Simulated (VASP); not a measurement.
Write the native input for VASP 6.6.1 that does the following.

```yaml
Task: relaxation of cell and atoms
Functional: PBEsol
Potentials_or_basis: VASP PAW PBE potentials, release 64 (Sc_sv, S)
Cutoff: 520 eV
k_mesh: 20 × 20 × 20
Occupations: gaussian, width 0.1 eV
Spin: no spin polarisation
Further_INCAR_settings: ALGO = Fast; EDIFF = 1e-07; IBRION = 2; EDIFFG = -0.002; NSW = 80; ISIF = 3
```

The structure of ScS lies in POSCAR:

```
ScS                                     
1.0
   -0.0000000000      2.5762242209      2.5762242209
    2.5762242209     -0.0000000000      2.5762242209
    2.5762242209      2.5762242209      0.0000000000
  Sc              S             
     1     1
Direct
     0.5000000000000000    0.5000000000000000    0.5000000000000000
     0.0000000000000000    0.0000000000000000    0.0000000000000000
```

The input as run:

INCAR

```
PREC = Accurate
ENCUT = 520
EDIFF = 1E-7
ISMEAR = 0
SIGMA = 0.1
LREAL = False
LASPH = True
NELM = 80
ALGO = Fast
ISIF = 3
LWAVE = False
LCHARG = False
GGA = PS
IBRION = 2
NSW = 80
EDIFFG = -0.002
```

KPOINTS

```
Automatic mesh
0
Gamma
  20 20 20
```

Potentials or basis: VASP PAW PBE potentials, release 64 (Sc_sv, S).

Run with:

```sh
$ cat potpaw_PBE.64/Sc_sv/POTCAR potpaw_PBE.64/S/POTCAR > POTCAR
$ mpirun -np 1 vasp_std > vasp.out
```

Results of the run:

| Item | Value |
| --- | --- |
| Pressure after relaxing | 0.0 GPa |
| Band gap on the k mesh | none (metal or under the smearing width) |

Caveat: the relaxation stopped at its first step, so nothing moved; the PAW data sets were made with another functional, which shifts forces and pressure a little.

Wall time 3.1 min on 1 thread of AMD EPYC 9R14 (Zen 4), with other jobs on the host, peak memory 0.22 GiB.
